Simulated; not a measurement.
The geometry is COD entry 9008846, unchecked; take it as a test cell. The listed cell was then made from it by scaling, straining or moving an atom.

GaP: DFT, PBE, all-electron LAPW, scalar-relativistic. What sets it apart from a plain run of this crystal: atom 1 (Ga) moved by (0.0693, 0.0693, 0.0693) Å.

```yaml
crystal:
  lattice:
    - [0.0, 2.72525, 2.72525]
    - [2.72525, 0.0, 2.72525]
    - [2.72525, 2.72525, 0.0]
  atoms:
    - { symbol: Ga, position: [0.0127111274, 0.0127111274, 0.0127111274] }
    - { symbol: P, position: [0.75, 0.75, 0.75] }
kpoints:
  mp_grid: { grid: [12, 12, 12] }
scf:
  occupations: { method: fermi_dirac, width: 0.08 }
hamiltonian:
  xc: pbe
  pseudopotentials: { kind: all_electron, lapw: { basis_error: 0.0005 } }
output:
  forces: true
  stress: true
  eigenvalues: true
```

Output:

```
LAPW: plane waves up to 9.108 Å⁻¹, error target 5.0e-4 eV per atom; small_component_spin mean_spin; P in spheres of 1.050 Å, 13 of its electrons in bands, Dirac shells []; Ga in spheres of 1.273 Å, 21 of its electrons in bands, Dirac shells []
Engine: dft
Pseudopotentials: kind: all_electron
Pseudopotential: Ga, LAPW, valence charge 21, Koelling and Harmon's equation, gaussian nucleus
Pseudopotential: P, LAPW, valence charge 13, Koelling and Harmon's equation, gaussian nucleus
Functional definition: PBE
  parameter kappa = 0.804
  parameter beta = 0.06672455060314922
  exchange = pbe_x(kappa = kappa, mu = beta*pi^2/3)
  correlation = pbe_c(beta = beta)
Crystal: 2 atoms, lattice volume = 40.481 Å³
Basis set: ecut = 316.0836641048036 eV, 531 PW (Γ), exchange–correlation at level 2
Bands: 21, of which v1, the nominal top of the filled ones, is band 17 counted from 1 (16 counted from 0)
Symmetry: 6 space group operations
Space group: R3m (ITA 160), of the structure as read, at distance tolerance 3.4e-5 Å
k-points: 189 of 1728 (time reversal used)
Non-local potential: Ga, projectors of the file, none
Non-local potential: P, projectors of the file, none
Initial density: superposition of atomic densities (chi_scale 0.1, normalization cell, long waves kept (reshape's long-wave potential 0.00 eV rms))
Initial wavefunctions: plane waves of lowest kinetic energy (no species holds an atomic orbital)
Functional: x = pbe(κ = 0.804, μ = 0.2195149727645171), c = pbe(β = 0.06672455060314922)
iter 1 solved again at ethr=2.54e-3 eV; its pass at ethr=1.00e-1 eV (dr2=8.64e-1 eV) is discarded
SCF iter   1: F=—  HF=-62209.886454 eV  |F-HF|=—  |Δ(HF+E_count)|=         —  Δρ=3.94e-2  dr2=8.66e-1  ethr=2.54e-3  ⟨swp⟩=2.0  Hψ=26979  notcnv=0
preconditioner: auto → none  [insulator: Δε(μ)=1.482 eV  Ē_g=15.014 eV  σ=0.080 eV  W_gap=1.00  n_scr=14 (ndim 8)  ℏωp=24.8 eV  f_vac=0.017  D(μ)=0.00/eV (n_scr^D=0)  ε∞_Penn≈3.7]
iter 2 solved again at ethr=2.36e-4 eV; its pass at ethr=2.54e-3 eV (dr2=8.03e-2 eV) is discarded
SCF iter   2: F=—  HF=-62209.639094 eV  |F-HF|=—  |Δ(HF+E_count)|=   2.47e-1  Δρ=1.54e-2  dr2=8.02e-2  ethr=2.36e-4  ⟨swp⟩=2.0  Hψ=20153  notcnv=0
SCF iter   3: F=—  HF=-62209.616724 eV  |F-HF|=—  |Δ(HF+E_count)|=   2.24e-2  Δρ=7.17e-3  dr2=1.60e-2  ethr=2.36e-4  ⟨swp⟩=2.0  Hψ=11466  notcnv=0
SCF iter   4: F=—  HF=-62209.613662 eV  |F-HF|=—  |Δ(HF+E_count)|=         —  Δρ=2.37e-3  dr2=2.23e-3  ethr=4.70e-5  ⟨swp⟩=2.0  Hψ=10814  notcnv=0
the basis was enlarged: its passes take 311.6 KiB over the memory plan, 1 of 1 planned eigensolver slots
SCF iter   5: F=—  HF=-62209.612913 eV  |F-HF|=—  |Δ(HF+E_count)|=   7.49e-4  Δρ=3.72e-4  dr2=4.43e-5  ethr=6.54e-6  ⟨swp⟩=2.0  Hψ=10805  notcnv=0
SCF iter   6: F=—  HF=-62209.612958 eV  |F-HF|=—  |Δ(HF+E_count)|=   4.51e-5  Δρ=5.54e-5  dr2=8.69e-7  ethr=1.30e-7  ⟨swp⟩=3.0  Hψ=11546  notcnv=0
SCF iter   7: F=-62209.612960 eV  HF=-62209.612960 eV  |F-HF|=8.60e-9  |Δ(HF+E_count)|=   2.00e-6  Δρ=6.09e-6  dr2=2.21e-8  ethr=2.56e-9  ⟨swp⟩=3.0  Hψ=11554  notcnv=0
SCF 1 converged in 7 iterations: F = -62209.612960 eV  dr2 = 2.21e-8
SCF converged after 7 iterations
Free energy (F): -62209.612960 eV
Harris-Foulkes:  -62209.612960 eV  (|F-HF|=8.60e-9)
Internal energy: -62209.612951 eV  (E = F + TS)
E sigma→0 (E₀):  -62209.612956 eV
Entropy (-TS):   -0.000009 eV (-0.004 meV/atom)
Fermi energy:    9.395291 eV
--- Per-component energies (eV) ---
  E_band       = -1792.064893
  E_kinetic    = 63284.854650
  E_xc         = -2691.916856
  E_electrostatic = -122802.550745  (all electrons and nuclei)
  E_smearing   = -0.000009  (= −TS)
  E_closure    = 0.000000  (closes the sum)
  E_atoms      = -62200.568823  (free atoms, spherical and without spin; not in F)
  Σ components = -62209.612960   (vs F -62209.612960, Δ=0.00e0)
  Basis errors (estimates in eV, not in F): energy 2.3e-4 per atom: plane waves 2.1e-4 (1.2e-4 summed), levels above the bands 1.0e-38, relativity 1.1e-8, radial functions 2.2e-5, core shells 7.5e-11; eigenvalues (radial functions only) 6.0e-7; not estimated: angular momenta, meshes, grids; target (lapw.basis_error) 5.0e-4; muffin-tin radii P 1.050 Å, Ga 1.273 Å
--- Forces (eV/Å), atoms counted from 1 ---
  atom   1  Ga    -0.55786177    -0.55786177    -0.55786177
  atom   2  P      0.55788725     0.55788725     0.55788725
  max |Σ_I F_I| component: 2.55e-5 eV/Å
--- Stress (GPa, compression-positive) ---
        2.908264      -1.755770      -1.755770
       -1.755770       2.908264      -1.755770
       -1.755770      -1.755770       2.908264
  P = ⅓ Tr σ = 2.9083 GPa (29.083 kbar)
--- Band table (eV; the first three rows and the last of 189) ---
  k-point 0: bands = ["-159.2142", "-134.8274", "-109.6927", "-109.6927", "-109.6811", "-85.5724", "-85.5521", "-85.5521", "-6.0323", "-6.0323", "-6.0203", "-5.9246", "-5.9246", "-3.9623", "8.3187", "8.3187", "8.8962", "10.3558", "12.2676", "12.5245", "12.5245"]
  k-point 1: bands = ["-159.2142", "-134.8274", "-109.6927", "-109.6927", "-109.6811", "-85.5724", "-85.5521", "-85.5521", "-6.0411", "-6.0297", "-6.0150", "-5.9247", "-5.9247", "-3.8719", "7.4803", "8.2033", "8.7465", "10.8659", "12.3840", "12.7219", "12.7227"]
  k-point 2: bands = ["-159.2142", "-134.8274", "-109.6927", "-109.6927", "-109.6811", "-85.5724", "-85.5521", "-85.5521", "-6.0582", "-6.0227", "-6.0070", "-5.9248", "-5.9246", "-3.6060", "6.0169", "7.9294", "8.4729", "11.0097", "12.7542", "13.1898", "13.5666"]
  k-point 188: bands = ["-159.2142", "-134.8274", "-109.6927", "-109.6927", "-109.6811", "-85.5725", "-85.5521", "-85.5521", "-6.1077", "-6.0119", "-6.0119", "-5.9163", "-5.9163", "-2.0472", "2.3374", "7.3502", "7.3502", "9.9823", "13.0682", "13.0682", "16.6402"]
```

Cost: the run behind this (2 atoms in its input) took 2.1 min of wall time on one thread (processor not recorded). The program was a development build.
